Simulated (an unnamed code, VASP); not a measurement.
## Two plane-wave programs on EuO

```
CELL_PARAMETERS angstrom
0.00000 2.57195 2.57195
2.57195 0.00000 2.57195
2.57195 2.57195 0.00000
ATOMIC_POSITIONS crystal
Eu 0.00155 0.00861 0.00358
O 0.48260 0.48879 0.51450
```

Change from the starting cell: atoms moved at random, drawn with an rms of 0.05 Å.

Alike in both runs: task single point; functional PBE; k mesh 9 × 9 × 9; occupations fermi-dirac, width 0.05 eV; collinear spin, ferromagnetic start.

```csv
,VASP,unnamed code
version,VASP 6.6.1,unnamed code
potentials or method,"VASP PAW PBE potentials, release 64 (Eu, O)",unnamed-code PAW
plane-wave cutoff (eV),520,420
valence electrons in the cell,23,23
```

The unnamed code gave:

| Quantity | Value |
| --- | --- |
| gap on the k mesh at the Fermi level (eV) | none |
| pressure (GPa) | -3.8 |
| largest component of the traceless stress (GPa) | 0.54 |
| rms of the force components (eV/Å) | 0.116 |
| net moment per atom (μB) | 3.49 |
| size of the moment on the site where the two differ most (μB) | 6.58 |

Which values does VASP return?

gap on the k mesh at the Fermi level (eV): none; pressure (GPa): -4.0; largest component of the traceless stress (GPa): 0.54; rms of the force components (eV/Å): 0.119; net moment per atom (μB): 3.49; size of the moment on the site where the two differ most (μB): 6.59.

Site moments also hang on the region over which each program counts them. Atom by atom the forces differ by 0.002 eV/Å (rms over components). A gap of «none» marks a metal or a gap that the smearing closes.

Caveats: spin-orbit coupling is left out, which moves the levels of the heavy elements; a cell with one magnetic atom can't hold antiferromagnetic order, which such compounds often take; without U or exact exchange the f levels are misplaced, which can close gaps and shift moments and volumes; the pressure holds a Pulay correction of +0.4 GPa for the finite cutoff (unnamed code). The state reached can hang on the start; a lower one may exist.

How long it took:

- unnamed code: 53 s of wall time on 1 thread of an Intel Xeon at 2.3 GHz, started by `dft run input.yaml --threads 1 --pin off --max-ram 3584MiB --backend cpu --events-out ev --progress --plain --runs-dir out`.

Each time is that of a single run on a host shared with other jobs, which can slow it. A run may also have computed things that aren't shown. The unnamed code was a development build. These times show the scale of the cost.
